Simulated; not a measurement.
## SnSb: relaxation of cell and atoms

These are results of DFT, r2SCAN, PAW with the program's default frozen-core files, scalar-relativistic, not measurements.

Command: `dft run input.yaml --threads 1 --pin off --max-ram 2048MiB --backend cpu --events-out ev --progress --plain --runs-dir out` The run took 22 s on 1 thread of Arm Neoverse V1 (shared host).

```yaml
crystal:
  lattice:
    - [0.0, 3.065, 3.065]
    - [3.065, 0.0, 3.065]
    - [3.065, 3.065, 0.0]
  atoms:
    - { symbol: Sn, position: [0.0, 0.0, 0.0] }
    - { symbol: Sb, position: [0.5, 0.5, 0.5] }
kpoints:
  mp_grid: { grid: [9, 9, 9] }
scf:
  occupations: { method: fermi_dirac, width: 0.05 }
hamiltonian:
  xc: r2scan
  pseudopotentials: { kind: paw }
output:
  forces: true
  stress: true
  efg: { contact_densities: true }
relax:
  f_tol: 0.005
  max_steps: 80
  cell: {}
```

No spin–orbit coupling, which matters for the heavy atoms here.

The geometry is COD entry 9008724, unchecked; take it as a test cell.

The cutoff is 500 eV; energies and pressures of the walk include the program's estimate of the Pulay term. The PAW files were made with PBE; their cores are remade for this functional.

Each frame lists the cell vectors (Å), then Cartesian positions (Å); symmetry keeps all forces zero. Free energies count from the first step, -12537.7010 eV.

The walk took 4 evaluations in all; steps that aren't listed are left out.

Step 1: E = 0.0 meV, P = 0.18 GPa

```
cell 0.0000 3.0650 3.0650 3.0650 0.0000 3.0650 3.0650 3.0650 0.0000
Sn    0.0000    0.0000    0.0000
Sb    3.0650    3.0650    3.0650
```

**Question.** How does the relaxation end?

**Answer.** It converges, with a = 6.137 Å, b = 6.137 Å, c = 6.137 Å, α = 90.00°, β = 90.00°, γ = 90.00° (conventional cell, space group Fm-3m). The last solve (on a basis chosen afresh for the final cell, so its energy is not quite comparable) gives E = -0.1 meV, P = 0.00 GPa:
```
cell 0.0000 3.0684 3.0684 3.0684 0.0000 3.0684 3.0684 3.0684 0.0000
Sn    0.0000    0.0000    0.0000
Sb    3.0684    3.0684    3.0684
```
